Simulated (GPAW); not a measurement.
The system is TiO.

```
Ti O
1.0
     3.03100    0.00000    0.00000
    -1.51550    2.62492    0.00000
     0.00000    0.00000    3.23770
Ti O
1 1
Direct
  0.66667 0.33333 0.00000
  0.00000 0.00000 0.50000
```

| Quantity | Value |
| --- | --- |
| Program | GPAW 26.7.0 |
| Task | single point |
| Functional | PBEsol |
| Potentials or basis | PAW data sets generated in the run's folder for this functional |
| Cutoff | 800 eV |
| Basis | pw |
| k mesh | 10 × 10 × 8 |
| Occupations | fermi-dirac, width 0.05 eV |
| Spin | no spin polarisation |

On this cell: pressure -40.3 GPa; largest force under 0.003 eV/Å; band gap on the k mesh none (metal or under the smearing width).

The same run follows on a disturbed copy (atoms moved at random, drawn with an rms of 0.05 Å):

```xyz
2
Lattice="3.0310 0.0000 0.0000 -1.5155 2.6249 0.0000 0.0000 0.0000 3.2377" Properties=species:S:1:pos:R:3 pbc="T T T"
Ti    1.4977    0.9271   -0.0247
O     0.0125   -0.0104    1.6177
```

Problem. What changes?

Solution. The energy (extrapolated to zero smearing) moves by +1.8 meV/atom; pressure -40.1 GPa; largest force 0.111 eV/Å; band gap on the k mesh 0.15 eV, direct.

Forces on the atoms (eV/Å):
```
Ti   0.051 -0.097 -0.012
O   -0.051  0.097  0.012
```

Stress tensor (GPa, compression positive):
```
-31.75  -0.98   0.05
 -0.98 -35.24  -0.13
  0.05  -0.13 -53.18
```

Caveats: the pressure on the cell as given is tens of GPa (some runs); semilocal functionals often make such compounds metallic where correlation or magnetic order opens a gap, which also shifts bond lengths (some runs); the cell as given lies far from equilibrium (some runs).

A k mesh can miss the band edges.

Timing: of two timed runs behind this (PBEsol single point; inputs of 2 atoms), the shorter needed 32 s of wall time and the longer 2.7 min, on one thread of Arm Neoverse V1. The hosts were shared with other jobs.
